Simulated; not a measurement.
## RuSe2: input and output

The input, for the program (plane waves, PAW):

```yaml
crystal:
  lattice:
    - [5.91863442, 0.0, 0.0]
    - [0.0, 5.91863442, 0.0]
    - [0.0, 0.0, 5.91863442]
  atoms:
    - { symbol: Ru, position: [0.0, 0.0, 0.0] }
    - { symbol: Ru, position: [0.5, 0.0, 0.5] }
    - { symbol: Ru, position: [0.5, 0.5, 0.0] }
    - { symbol: Ru, position: [0.0, 0.5, 0.5] }
    - { symbol: Se, position: [0.38, 0.38, 0.38] }
    - { symbol: Se, position: [0.12, 0.62, 0.88] }
    - { symbol: Se, position: [0.88, 0.12, 0.62] }
    - { symbol: Se, position: [0.62, 0.88, 0.12] }
    - { symbol: Se, position: [0.62, 0.62, 0.62] }
    - { symbol: Se, position: [0.88, 0.38, 0.12] }
    - { symbol: Se, position: [0.12, 0.88, 0.38] }
    - { symbol: Se, position: [0.38, 0.12, 0.88] }
  symmetry: { tolerance: 0.0003 }
kpoints:
  mp_grid: { grid: [6, 6, 6], shift: [0, 0, 0] }
  band_path:
    path:
      - [0.0, 0.0, 0.0]
      - [0.0, 0.5, 0.0]
      - [0.5, 0.5, 0.0]
      - [0.0, 0.0, 0.0]
      - [0.5, 0.5, 0.5]
      - [0.0, 0.5, 0.0]
      - [0.5, 0.5, 0.5]
      - [0.5, 0.5, 0.0]
      - [0.5, 0.0, 0.0]
    npoints: 7
magnetization:
  spin_polarized: false
scf:
  occupations: { method: fermi_dirac }
  lower_state_search: "off"
  max_iter: 200
hamiltonian:
  pseudopotentials: { kind: paw }
  xc: pbe
basis:
  ecutwfc: 420
  fft_grid_basis: typed
output:
  forces: true
  stress: true
  eigenvalues: true
  bader: true
  populations: true
  elf: true
  write_potential: true
  volumetric_format: npy
  dos:
    e_range: [-12, 8]
    de: 0.05
    projected: { site_lists: { Ru: [Ru], Se: [Se] } }
checkpoint:
  read: saved_state
```

The run starts from an earlier solution of this cell. 

Excerpt of what it printed:

```
Pseudopotentials: kind: paw
Pseudopotential: Ru, paw, valence charge 16, recommended cutoff 420 eV (normal), Ru.paw
Pseudopotential: Se, paw, valence charge 16, recommended cutoff 420 eV (normal), Se.paw
Functional definition: PBE
  exchange = pbe_x(kappa = kappa, mu = beta*pi^2/3)
  correlation = pbe_c(beta = beta)
Crystal: 12 atoms, lattice volume = 207.331 Å³
Basis set: ecut = 420 eV, 3959 PW (Γ), exchange–correlation on 80×80×80 points (8 copies of the dense FFT grid, shifted against one another)
Bands: 116, of which v1, the nominal top of the filled ones, is band 96 counted from 1 (95 counted from 0)
Symmetry: 24 space group operations
Space group: Pa-3 (ITA 205), of the structure as read, at distance tolerance 1.8e-3 Å
k-points: 24 of 216
Initial density: read from a saved state, or passed on in memory by an earlier SCF of this step, an earlier step, the calling program or the single point that the run made first
Functional: x = pbe(κ = 0.804, μ = 0.2195), c = pbe(β = 0.0667)
Free energy (F): -67272.2252 eV
Harris-Foulkes:  -67272.2252 eV  (|F-HF|=6.46e-9)
Internal energy: -67272.2121 eV  (E = F + TS)
E sigma→0 (E₀):  -67272.2186 eV
Entropy (-TS):   -0.0132 eV (-1.096 meV/atom)
Fermi energy:    15.0718 eV
--- Per-component energies (eV) ---
  E_band       = -3006.0753
  E_kinetic    = 3025.0276
  E_local      = -22536.7842  (includes V_loc(G=0)·N_el)
  E_nonlocal   = -3373.7419
  E_hartree    = 10394.1702
  E_xc         = -1602.1806
  E_vxc        = -1751.9242  (∫ρ·V_xc dr)
  E_paw        = -29147.0411  (= ΣΔE_a)
  E_vpaw       = 843.0196  (= ΣTr[D̂ρ^β])
  E_aug_tail   = -0.0054  (compensation charges beyond the density's cutoff)
  E_ewald      = -24031.6567
  E_smearing   = -0.0132  (= −TS)
--- Forces (eV/Å), atoms counted from 1 ---
  atom   1  Ru     0.0000     0.0000     0.0000
  atom   2  Ru     0.0000     0.0000     0.0000
  atom   3  Ru     0.0000     0.0000     0.0000
  atom   4  Ru     0.0000     0.0000     0.0000
  atom   5  Se    -0.0958    -0.0958    -0.0958
  atom   6  Se     0.0958     0.0958    -0.0958
  atom   7  Se    -0.0958     0.0958     0.0958
  atom   8  Se     0.0958    -0.0958     0.0958
  atom   9  Se     0.0958     0.0958     0.0958
  atom  10  Se    -0.0958    -0.0958     0.0958
  atom  11  Se     0.0958    -0.0958    -0.0958
  atom  12  Se    -0.0958     0.0958    -0.0958
--- Stress (GPa, compression-positive) ---
        6.1724       0.0000       0.0000
        0.0000       6.1724       0.0000
        0.0000       0.0000       6.1724
  P = ⅓ Tr σ = 6.1724 GPa (61.724 kbar)
--- Bader charges: 12 sites ---
  site symbol  charge [e]  shift [e]
     0     Ru      0.3178     0.0030
     1     Ru      0.3178     0.0030
     2     Ru      0.3178     0.0030
     3     Ru      0.3178     0.0030
     4     Se     -0.1589     0.0015
     5     Se     -0.1589     0.0015
     6     Se     -0.1589     0.0015
     7     Se     -0.1589     0.0015
     8     Se     -0.1589     0.0015
     9     Se     -0.1589     0.0015
    10     Se     -0.1589     0.0015
    11     Se     -0.1589     0.0015
```

Absolute energies hang on the potentials; compare differences alone.

Origin: a database entry at a rescaled volume.

Cost: the run behind this (12 atoms in its input) needed 2.9 min (wall time) on one thread (processor not recorded). The program was a development build.
